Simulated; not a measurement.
# How ScAs (Fm-3m) stiffens under pressure

```yaml
crystal:
  lattice:
    - [0.00000, 2.70513, 2.70513]
    - [2.70513, 0.00000, 2.70513]
    - [2.70513, 2.70513, 0.00000]
  atoms:
    - { symbol: Sc, position: [0.00000, 0.00000, 0.00000] }
    - { symbol: As, position: [0.50000, 0.50000, 0.50000] }
```

This is the zero-pressure cell. At each pressure cell and atoms are relaxed in this structure, and the constants are slopes of the stress at strains of ±0.005 with relaxed ions (the coefficients that govern stability under load). Level: PBEsol, PAW on the program's default frozen-core files (fitted under PBE), scalar-relativistic; k mesh 16×16×16, strains of ±0.005, Fermi-Dirac smearing of 0.080 eV, cutoff 420 eV. P is the pressure of the relaxed cell, less that of this one.

```csv
P (GPa),V/V₀,C11 (GPa),C12 (GPa),C44 (GPa)
0.00,1.0000,213.1,32.3,41.0
0.99,0.9895,223.0,33.2,41.1
1.96,0.9799,232.5,34.1,41.1
4.00,0.9609,252.2,36.0,41.1
6.98,?,?,?,?
10.00,0.9135,308.3,41.2,41.0
14.99,0.8813,353.0,45.3,40.7
```

Problem. Does the bulk modulus from the constants agree with the pressure-volume curve?

Solution. A third-order Birch-Murnaghan fit to the volumes shown (F against f, f = [(V₀/V)^(2/3) − 1]/2) gives B₀ = 92.6 GPa and B′ = 3.9. Its −V dP/dV stands beside (C11 + 2C12)/3:

```csv
P (GPa),from P(V),from the constants
0.00,92.6,92.6
0.99,96.5,96.5
1.96,100.2,100.3
4.00,108.0,108.1
10.00,130.2,130.2
14.99,148.1,147.9
```

Problem. What are the pressure derivatives at zero pressure?

Solution. Slopes at V₀ of quadratic fits in −ln(V/V₀) through the first four rows shown, divided by B₀: dC11/dP = 10.0, dC12/dP = 0.9, dC44/dP = 0.1. The mean slopes up to 2.0 GPa are 9.9, 0.9, 0.0; curvature and scatter of the constants part the two. The combination (dC11/dP + 2 dC12/dP)/3 = 4.0 stands against B′.

Problem. Fill the row at 6.98 GPa.

Solution. Cubic fits in −ln(V/V₀) through all rows shown give C11 = 280.5, C12 = 38.6, C44 = 41.1 GPa. Computed: V/V₀ = 0.9359, C11 (GPa) = 280.5, C12 (GPa) = 38.6, C44 (GPa) = 41.1.

Problem. Does a shear stiffness soften?

Solution. C44 goes from 41.0 to 40.7 GPa, through a maximum of 41.1 near 4 GPa; (C11 − C12)/2 goes from 90.4 to 153.9 GPa. Neither ends more than 3 % under its start, and the lattice stays mechanically stable over this range.

Limits of these numbers: no other phase was computed; many crystals of this kind change structure within this range, and rows or crossings beyond such a change describe a metastable lattice; frozen-core PAW files fitted under PBE, their cores solved anew for the functional of the run; responses of metals move with mesh and smearing; phonons weren't checked at these pressures.

Wall time of the runs with 2 atoms in the input: PBEsol relaxation (7 runs), 12 to 16 s each; PBEsol elastic-constant run (7 runs), 40 to 44 s each. They ran on one thread of Intel Xeon 6975P-C (Granite Rapids). Launch command: `dft run input.yaml --threads 1 --pin off --max-ram 3072MiB --backend cpu --events-out ev --progress --plain --runs-dir out`. The times give a sense of scale, and aren't a controlled comparison. The hosts were shared with other jobs. The program was a development build.
